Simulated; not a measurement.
# CaMg2Bi2: a relaxation

Aim: relax the cell and atoms of CaMg2Bi2.

Computed with an electronic-structure code (DFT PBEsol, scalar-relativistic, plane waves, PAW, unless a step's input says otherwise).

**Measured values to compare with.**

From “Thermoelectric transport properties of CaMg2Bi2, EuMg2Bi2, and YbMg2Bi2”, 2012, arxiv:1201.2561, for a powder of CaMg2Bi2 at 300 K: lattice constant a 4.7326 ± 0.0001 Å; lattice constant c 7.678 ± 0.0002 Å.

How close the calculation comes is told below.

## Step 1: The starting structure

It takes space group P-3m1 (No. 164, trigonal). Conventional cell: a = 4.724 Å, b = 4.724 Å, c = 7.651 Å, α = 90.00°, β = 90.00°, γ = 120.00°. Around Ca (site symmetry -3m) lie 6 Bi at 3.29 Å. Mg (site symmetry 3m) is surrounded by 4 Bi at 2.90 to 2.97 Å. Around Bi (site symmetry 3m) lie 4 Mg at 2.90 to 2.97 Å and 3 Ca at 3.29 Å.

Structure file:

```
Ca Mg Bi
1.0
     4.72360    0.00000    0.00000
    -2.36180    4.09076    0.00000
     0.00000    0.00000    7.65120
Ca Mg Bi
1 2 2
Direct
  0.00000 0.00000 0.00000
  0.33333 0.66667 0.63010
  0.66667 0.33333 0.36990
  0.33333 0.66667 0.24130
  0.66667 0.33333 0.75870
```

Source of the structure: the Crystallography Open Database.

## Step 2: A first look at the start

Input file input.yaml:

```yaml
crystal:
  lattice:
    - [4.7236010404, 0.0, 0.0]
    - [-2.3618005202, 4.0907584983, 0.0]
    - [0.0, 0.0, 7.6512]
  atoms:
    - { symbol: Ca, position: [0.0, 0.0, 0.0] }
    - { symbol: Mg, position: [0.3333333333, 0.6666666667, 0.6301] }
    - { symbol: Mg, position: [0.6666666667, 0.3333333333, 0.3699] }
    - { symbol: Bi, position: [0.3333333333, 0.6666666667, 0.2413] }
    - { symbol: Bi, position: [0.6666666667, 0.3333333333, 0.7587] }
basis:
  ecutwfc: 420
kpoints:
  mp_grid: { grid: [6, 6, 4] }
hamiltonian:
  xc: pbesol
scf:
  occupations: { method: gaussian, width: 0.1 }
output:
  forces: true
  stress: true
  eigenvalues: true
```

Command:

```
dft run input.yaml --threads 4 --pin off --max-ram 9216MiB --backend cpu --events-out ev --progress --plain --runs-dir out
```

Output:

```text
Warning: RAYON_NUM_THREADS=4 ignored (pool sized by the plan → 4); use --threads N
Engine: dft, aarch64-unknown-linux-gnu
Pseudopotentials: kind: paw
Pseudopotential: Ca, paw, valence charge 10, recommended cutoff 420 eV (normal), Ca.paw
Pseudopotential: Mg, paw, valence charge 10, recommended cutoff 420 eV (normal), Mg.paw
Pseudopotential: Bi, paw, valence charge 15, recommended cutoff 420 eV (normal), Bi.paw
Functional definition: PBEsol
  exchange = pbesol_x
  correlation = pbesol_c
Crystal: 5 atoms, lattice volume = 147.845 Å³
Basis set: ecut = 420 eV, 2875 PW (Γ), exchange–correlation on 64×64×108 points (8 copies of the dense FFT grid, shifted against one another)
Bands: 36, of which v1, the nominal top of the filled ones, is band 30 counted from 1 (29 counted from 0)
Symmetry: 12 space group operations
Space group: P-3m1 (ITA 164), of the structure as read, at distance tolerance 5.3e-5 Å
k-points: 24 of 144
Non-local potential: Ca, projectors of the file, l = 0: 3, l = 1: 2, l = 2: 2
Non-local potential: Mg, projectors of the file, l = 0: 3, l = 1: 2, l = 2: 1
Non-local potential: Bi, projectors of the file, l = 0: 2, l = 1: 2, l = 2: 2, l = 3: 2
PAW form: soft (Blöchl's): semilocal exchange-correlation on the pseudo side does not see the compensation charge
PAW frozen core: Ca, regenerated for the run's functional, and the local potential with it (the file was generated under x = pbe(κ = 0.804, μ = 0.2195149727645171), c = pbe(β = 0.06672455060314922))
PAW frozen core: Mg, regenerated for the run's functional, and the local potential with it (the file was generated under x = pbe(κ = 0.804, μ = 0.2195149727645171), c = pbe(β = 0.06672455060314922))
PAW frozen core: Bi, regenerated for the run's functional, and the local potential with it (the file was generated under x = pbe(κ = 0.804, μ = 0.2195149727645171), c = pbe(β = 0.06672455060314922))
PAW one-centre angular grid: Ca, 110 points (default); XC on 64 Gauss nodes
PAW one-centre angular grid: Mg, 110 points (default); XC on 64 Gauss nodes
PAW one-centre angular grid: Bi, 590 points (default); XC on 64 Gauss nodes
Initial density: superposition of atomic densities (neutral atoms: chi_scale 0, normalization atom), corrected by the library's trained network
Initial wavefunctions: pseudopotential atomic-orbital guess
Functional: x = pbesol(κ = 0.804, μ = 0.12345679012345678), c = pbesol(β = 0.046)
SCF iter   1: F=—  HF=-30104.697589 eV  |F-HF|=—  |Δ(HF+E_count)|=         —  Δρ=2.70e-3  dr2=1.58e-2  ethr=1.77e-3  ⟨swp⟩=9.0  Hψ=4411  notcnv=0
preconditioner: auto → Resta (q_TF=auto, 2.348 Å⁻¹)  ε∞=4.2  [insulator: Δε(μ)=0.507 eV  Ē_g=6.839 eV  σ=0.100 eV  W_gap=1.00  n_scr=34 (ndim 8)  ℏωp=12.2 eV  f_vac=0.023  D(μ)=0.00/eV (n_scr^D=0)  ε∞_Penn≈4.2]
SCF iter   2: F=—  HF=-30104.695344 eV  |F-HF|=—  |Δ(HF+E_count)|=   2.25e-3  Δρ=1.46e-3  dr2=6.12e-3  ethr=2.64e-5  ⟨swp⟩=2.4  Hψ=1622  notcnv=0  defer=1
SCF iter   3: F=—  HF=-30104.694428 eV  |F-HF|=—  |Δ(HF+E_count)|=   9.16e-4  Δρ=3.87e-4  dr2=7.48e-4  ethr=1.02e-5  ⟨swp⟩=2.2  Hψ=1126  notcnv=0
automatic band count: iteration 3 solves 35 bands in place of 36: the levels show a gap, and the empty bands left out lie too high to hold charge; the band table lists the bands solved (type scf.n_extra_bands for more)
SCF iter   4: F=—  HF=-30104.694372 eV  |F-HF|=—  |Δ(HF+E_count)|=   5.55e-5  Δρ=1.50e-4  dr2=6.06e-5  ethr=1.25e-6  ⟨swp⟩=2.0  Hψ=1055  notcnv=0
SCF iter   5: F=—  HF=-30104.694380 eV  |F-HF|=—  |Δ(HF+E_count)|=   7.80e-6  Δρ=4.16e-5  dr2=5.32e-6  ethr=1.01e-7  ⟨swp⟩=2.0  Hψ=974  notcnv=0
SCF iter   6: F=—  HF=-30104.694383 eV  |F-HF|=—  |Δ(HF+E_count)|=   2.83e-6  Δρ=1.20e-5  dr2=3.36e-7  ethr=8.87e-9  ⟨swp⟩=2.0  Hψ=1190  notcnv=0
SCF iter   7: F=-30104.694383 eV  HF=-30104.694383 eV  |F-HF|=2.05e-9  |Δ(HF+E_count)|=   2.25e-7  Δρ=3.68e-6  dr2=3.87e-8  ethr=1.67e-10  ⟨swp⟩=8.6  Hψ=4230  notcnv=0
SCF 1 converged in 7 iterations: F = -30104.694383 eV  dr2 = 3.87e-8
SCF converged after 7 iterations
Free energy (F): -30104.694383 eV
Harris-Foulkes:  -30104.694383 eV  (|F-HF|=2.05e-9)
Internal energy: -30104.694382 eV  (E = F + TS)
E sigma→0 (E₀):  -30104.694383 eV
Entropy (-TS):   -0.000001 eV (-0.000 meV/atom)
Fermi energy:    7.949183 eV
--- Per-component energies (eV) ---
  E_band       = -1085.108725
  E_kinetic    = 1038.544840
  E_local      = -7377.110371  (includes V_loc(G=0)·N_el)
  E_nonlocal   = 1375.054070
  E_hartree    = 2552.520465
  E_xc         = -492.549623
  E_vxc        = -532.073060  (∫ρ·V_xc dr)
  E_paw        = -22420.025702  (= ΣΔE_a)
  E_vpaw       = -694.569870  (= ΣTr[D̂ρ^β])
  E_aug_tail   = -0.000950  (compensation charges beyond the density's cutoff)
  E_ewald      = -4781.543134
  E_core_change = 0.416023  (= ΣΔE_core)
  E_smearing   = -0.000001  (= −TS)
  E_closure    = -0.000000  (closes the sum)
  Σ components = -30104.694383   (vs F -30104.694383, Δ=0.00e0)
--- Forces (eV/Å), atoms counted from 1 ---
  atom   1  Ca     0.00000000    -0.00000000     0.00000000
  atom   2  Mg     0.00000000    -0.00000000    -0.03752711
  atom   3  Mg     0.00000000     0.00000000     0.03752711
  atom   4  Bi     0.00000000    -0.00000000    -0.13661120
  atom   5  Bi     0.00000000     0.00000000     0.13661120
  max |Σ_I F_I| component: 5.55e-17 eV/Å
--- Stress (GPa, compression-positive) ---
        0.186972       0.000000      -0.000000
        0.000000       0.186972      -0.000000
       -0.000000       0.000000      -0.196014
  P = ⅓ Tr σ = 0.0593 GPa (0.593 kbar)
--- Band table (eV; the first three rows and the last of 24) ---
  k-point 0: bands = ["-68.2889", "-68.2883", "-35.2325", "-35.2325", "-35.2305", "-35.2289", "-35.2289", "-35.2268", "-33.7260", "-14.8421", "-14.8421", "-14.8334", "-14.3114", "-14.3114", "-14.2920", "-14.2862", "-14.2759", "-14.2759", "-14.2726", "-14.2726", "-14.2651", "-14.2651", "-3.4941", "-2.7821", "3.3168", "6.4540", "6.4540", "7.5722", "7.5722", "7.6889", "8.2094", "8.5920", "9.7912", "10.0056", "10.0056"]
  k-point 1: bands = ["-68.2889", "-68.2883", "-35.2325", "-35.2325", "-35.2305", "-35.2289", "-35.2289", "-35.2268", "-33.7260", "-14.8421", "-14.8421", "-14.8334", "-14.3103", "-14.3103", "-14.2918", "-14.2864", "-14.2761", "-14.2761", "-14.2725", "-14.2725", "-14.2659", "-14.2659", "-3.4059", "-2.9059", "3.6808", "6.2886", "6.5617", "6.5617", "7.3601", "7.3601", "8.6385", "9.1618", "9.9384", "9.9384", "10.3554"]
  k-point 2: bands = ["-68.2889", "-68.2883", "-35.2325", "-35.2325", "-35.2305", "-35.2289", "-35.2289", "-35.2268", "-33.7260", "-14.8422", "-14.8422", "-14.8334", "-14.3092", "-14.3092", "-14.2916", "-14.2866", "-14.2764", "-14.2764", "-14.2725", "-14.2725", "-14.2666", "-14.2666", "-3.1916", "-3.1546", "4.3862", "5.1596", "6.7611", "6.7611", "7.0688", "7.0688", "8.7239", "9.3065", "9.8613", "9.8613", "11.1061"]
  k-point 23: bands = ["-68.2886", "-68.2886", "-35.2331", "-35.2324", "-35.2324", "-35.2285", "-35.2270", "-35.2270", "-33.7253", "-14.8524", "-14.8393", "-14.8393", "-14.3077", "-14.2972", "-14.2972", "-14.2872", "-14.2872", "-14.2765", "-14.2704", "-14.2684", "-14.2633", "-14.2633", "-2.6712", "-2.6712", "3.7560", "3.7560", "4.7391", "4.8370", "6.4051", "6.4051", "9.3260", "9.3260", "10.4572", "10.6846", "11.2437"]
```

Wall time 2 s (4 threads of Arm Neoverse V2, shared host); peak memory 0.48 GiB.

From the probe: pressure 0.1 GPa, largest force 0.14 eV/Å, gap on this mesh 0.52 eV. The gap decides the next run's mesh: 12×12×6 points and a smearing of 0.02 eV.

[end of part 1 of 2]
